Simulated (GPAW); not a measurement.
Crystal: TaN.

```xyz
2
Lattice="0.0000 2.2113 2.2113 2.2113 0.0000 2.2113 2.2113 2.2113 0.0000" Properties=species:S:1:pos:R:3 pbc="T T T"
Ta    2.2113    2.2113    2.2113
N     0.0000    0.0000    0.0000
```

The cell comes from a database or a generator and needn't be the stable form of this composition.

* Program: GPAW 26.7.0
* Task: relaxation of cell and atoms
* Functional: PBEsol
* Dispersion: D3(BJ)
* Potentials or basis: PAW data sets generated in the run's folder for this functional
* Cutoff: 800 eV
* Basis: pw
* k mesh: 10 × 10 × 10
* Occupations: fermi-dirac, width 0.05 eV
* Spin: no spin polarisation

At the start: pressure -17.9 GPa; volume 10.81 Å³/atom.

Question: How do energy, volume and symmetry change on relaxing?

Answer: Over 4 steps the energy falls by 30.8 meV/atom and the volume is 10.25 Å³/atom (-5.2 %); space group Fm-3m (No. 225, to 0.05 Å).

Step by step:
```
step  energy change (eV)  largest force (eV/Å)  pressure (GPa)  volume (Å³)
   1              0.0000                0.0000          -17.92        21.63
   2             -0.0459                0.0000           -9.77        21.07
   3             -0.0614                0.0000            0.71        20.46
   4             -0.0616                0.0000           -0.02        20.50
```

Final structure:
```
Ta N
1.0
     0.00000    2.17234    2.17234
     2.17234    0.00000    2.17234
     2.17234    2.17234    0.00000
Ta N
1 1
Direct
  0.50000 0.50000 0.50000
  0.00000 0.00000 0.00000
```

Caveat: the real-space grid changes only in steps as the cell moves; pairwise dispersion overbinds metals, which lowers pressure and volume.

Time and hardware: the PBEsol+D3(BJ) cell relaxation behind this (2 atoms in its input) took 68 s (wall time) on one thread of Arm Neoverse V2. The host was shared with other jobs, which can slow a run.
